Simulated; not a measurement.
Cd3P2 from LDA upwards

The starting cell is an entry of the Crystallography Open Database (1928):

```
CELL_PARAMETERS angstrom
6.06000 0.00000 0.00000
0.00000 6.06000 0.00000
0.00000 0.00000 6.06000
ATOMIC_POSITIONS crystal
Cd 0.00000 0.50000 0.50000
Cd 0.00000 0.50000 0.00000
Cd 0.50000 0.00000 0.50000
Cd 0.00000 0.00000 0.50000
Cd 0.50000 0.00000 0.00000
Cd 0.50000 0.50000 0.00000
P 0.25000 0.25000 0.25000
P 0.25000 0.75000 0.75000
P 0.75000 0.75000 0.25000
P 0.75000 0.25000 0.75000
```

Atoms and cell were relaxed at zero pressure with plane-wave PAW DFT (one set of PAW datasets, made under PBE, for all functionals; 420 eV, r2SCAN 500 eV; 5×5×5 Γ-centred mesh, fermi-dirac occupations of width 0.100 eV; no spin polarisation, no spin-orbit coupling, no dispersion correction), keeping the symmetry (Pn-3m, No. 224).

Question: How do the functionals compare with each other and with the entry?

Answer: The relaxed conventional cells:

```tsv
functional	a (Å)	volume (Å³/atom)	formation energy (eV/atom)
LDA	6.074	22.41	0.159
PBEsol	6.142	23.17	0.143
PBE	6.257	24.50	0.111
r2SCAN	6.197	23.80	0.053
the entry	6.060	22.25	–
```

LDA gives the smallest volume and PBE the largest, 9.3 % more, the usual order, since LDA overbinds and PBE's gradient terms loosen the lattice. Against the entry's volume: LDA +0.7 %, PBEsol +4.1 %, PBE +10.1 %, r2SCAN +6.9 %. No verdict is drawn from this: the entry is old or was flagged in a check, so the entry may be off as well as the functionals. The formation energies span 0.11 eV an atom, lowest under r2SCAN.

Caveats: each relaxation keeps the start's symmetry, so a distorted cell may lie lower; computed cells are at 0 K with fixed nuclei, while the entry holds thermal expansion, often some tenths of a per cent in volume and more in soft crystals; an old entry, and the compound itself may be in doubt; the relaxed cell lies far from the entry, by an error of the functional or of the entry; all formation energies are positive, so the entry may not be the true structure of this compound; formation energies are at zero smearing against the elements' usual phases under the same functional, gases as free molecules, uncorrected.

Run times: 5 timed runs behind this (inputs of 10 atoms) took 16 to 59 s of wall time each (median 23 s), on 4 threads of Arm Neoverse V1. Launch command: `dft run input.yaml --threads 4 --pin off --max-ram 10240MiB --backend cpu --events-out ev --progress --plain --runs-dir out`. The hosts were shared, and the program was a development build.
